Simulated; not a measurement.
Space group Fm-3m (No. 225). a = 8.230 Å, b = 8.230 Å, c = 8.230 Å, α = 90.00°, β = 90.00°, γ = 90.00°
```json
{"atom": "K", "site": "8c", "symmetry": "-43m", "x": "0.2500", "y": "0.7500", "z": "0.7500"}
{"atom": "Te", "site": "4a", "symmetry": "m-3m", "x": "0.0000", "y": "0.0000", "z": "0.0000"}
```

Equation of state of this K2Te structure (not necessarily the ground state), with shape and atoms relaxed at each volume where symmetry leaves them free. These are results of an electronic-structure code, DFT PBE, scalar-relativistic, plane waves, PAW, not measurements.

Plane waves to 420 eV, a k mesh through Γ of 6×6×6 on the computed 3-atom cell and Gaussian smearing (0.02 eV); no spin polarisation.

```csv
V (Å³/atom),E − E(largest V) (meV/atom),P (GPa),gap on mesh (eV)
40.876,19.07,2.23,2.44
42.270,2.79,1.53,2.36
43.664,-7.88,0.94,2.29
45.057,-13.81,0.44,2.21
46.451,-15.70,0.01,2.14
47.844,-14.17,-0.35,2.07
49.238,-9.72,-0.66,2.01
51.096,0.00,-1.00,1.93
```

Task: Fit a third-order Birch–Murnaghan equation to E(V).

Result: V0 = 46.49 Å³/atom, B0 = 13 GPa, B0' = 4.4.

Spin-orbit coupling is left out, which matters for the bands of heavy elements.

Wall times with 3 atoms in the input, where recorded: PBE single point (7 runs), 2.9 to 4.9 s each; PBE cell relaxation, 13 s. They ran on one thread of Intel Xeon Platinum 8259CL (Skylake/Cascade Lake). This isn't a like-for-like benchmark. The hosts were shared with other jobs. The program was a development build.
